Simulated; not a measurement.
## NbPd2: Boltzmann equation against the high-temperature formula, calculated with an electronic-structure code

Space group Immm (No. 71), 3 atoms in the cell of the first input below: a = 4.884 Å, b = 4.884 Å, c = 4.884 Å, α = 146.06°, β = 132.29°, γ = 59.84°.

The structure comes from the Materials Project database of computed cells (whether it is a measured phase wasn't checked), relaxed without spin–orbit coupling to zero pressure (pressure 0.0 GPa with this functional, without spin–orbit coupling). Functional: PBE.

Input:

```yaml
crystal:
  lattice:
    - [-1.4255298261, 1.9751505199, 4.2326682688]
    - [1.4255298261, -1.9751505199, 4.2326682688]
    - [1.4255298261, 1.9751505199, -4.2326682688]
  atoms:
    - { symbol: Nb, position: [0.0, 0.0, 0.0] }
    - { symbol: Pd, position: [0.6659009241, 0.6659009241, 0.0] }
    - { symbol: Pd, position: [0.3340990759, 0.3340990759, 0.0] }
basis:
  ecutwfc: 420
  ecutrho_ratio: 4
kpoints:
  mp_grid: { grid: [14, 14, 14] }
hamiltonian:
  xc: pbe
scf:
  occupations: { method: methfessel_paxton, width: 0.2 }
output: {}
phonons:
  supercell: [2, 2, 2]
  qpath:
    path:
      - [[0.0, 0.0, 0.0], [0.5, 0.5, -0.5], [0.27835725, 0.72164275, -0.27835725]]
      - [[-0.27835725, 0.27835725, 0.27835725], [0.0, 0.0, 0.0], [0.30443923, -0.30443923, 0.30443923]]
      - [[0.69556077, 0.30443923, -0.30443923], [0.5, 0.5, -0.5]]
      - [[0.0, 0.0, 0.0], [0.0, 0.5, 0.0], [0.25, 0.25, 0.25], [0.5, 0.0, 0.0], [0.0, 0.0, 0.0], [0.0, 0.0, 0.5], [0.25, 0.25, 0.25]]
    npoints: 6
  electrical_resistivity: { mesh: [28, 28, 28], temperatures: [50, 100, 200, 300, 500] }
  superconductivity: { mesh: [28, 28, 28], eliashberg_equations: false }
```

```bash
dft run input.yaml --threads 8 --pin off --max-ram 15360MiB --backend cpu --events-out ev --progress --plain --runs-dir out
```

Time: 23 min on 8 threads of AMD EPYC 7B13 (Zen 3), on a shared host, peak memory 11 GiB.

λ_tr,xx from the finest mesh down: 0.414, 0.412, 0.362. The next coarser mesh moves the resistivity at 300 K by 2 % along the axis that moves most.

The run gives λ_tr,xx = 0.414 and a Drude plasma energy ħω_p,xx = 6.77 eV.

Q: Estimate the resistivity along x at 300 K from the high-temperature formula.

A: ħ/τ = 2π λ_tr k_B T = 0.0672 eV and ρ = 1/(ε0 ω_p² τ) = 10.90 μΩ cm. The Boltzmann solution gives 9.36 μΩ cm, so the estimate is 16 % high.

| T (K) | ρ_xx (μΩ cm) | ρ_yy (μΩ cm) | ρ_zz (μΩ cm) | formula, xx | R_H, field along x (10⁻¹¹ m³/C) | R_H, field along y (10⁻¹¹ m³/C) | R_H, field along z (10⁻¹¹ m³/C) |
| --- | --- | --- | --- | --- | --- | --- | --- |
| 50 | 0.30 | 0.41 | 0.82 | 1.82 | 7 | -9.61 | 8.17 |
| 100 | 2.00 | 2.37 | 4.61 | 3.63 | 7.09 | -7.36 | 9.3 |
| 200 | 5.84 | 6.51 | 12.66 | 7.27 | 6.73 | -6.24 | 9.48 |
| 300 | 9.36 | 10.38 | 20.16 | 10.90 | 6.75 | -5.89 | 9.61 |
| 500 | 16.20 | 17.99 | 34.84 | 18.17 | 7.15 | -5.18 | 9.82 |

The sign of R_H depends on the direction of the field, so it shows no single kind of carrier. At 300 K the next coarser mesh moves R_H by up to 6 %.

At 50 K the solution is 0.17 times the linear formula, and at 500 K 0.89 times. The formula is meant for temperatures above the phonon energies and for bands that vary little within k_B T.

Caveats: small supercell, couplings not converged in it.

The Boltzmann resistivity falls far below the linear estimate at 50 K because phonons freeze out: few modes are thermally occupied, and the long-wavelength ones that remain scatter mostly through small angles, which relaxes the current poorly. On warming, the ratio to the formula rises steadily, as expected when phonon occupations approach their classical limit. Quantum occupation alone, however, would make the absolute gap shrink at high temperature, whereas it is wider at 500 K than at 300 K. Part of it therefore probably comes from relaxation that varies over the Fermi surface, which a single transport coupling averages out, or from band variation within the thermal window.

Resistivity is highest along z at every temperature. This may reflect lower Fermi velocities along that axis, stronger scattering of the current, or both; the xx coupling and plasma energy alone can't separate them. The calculated values describe phonon-limited transport in an ordered crystal, so a measured sample would add residual resistivity from defects and Nb/Pd disorder.
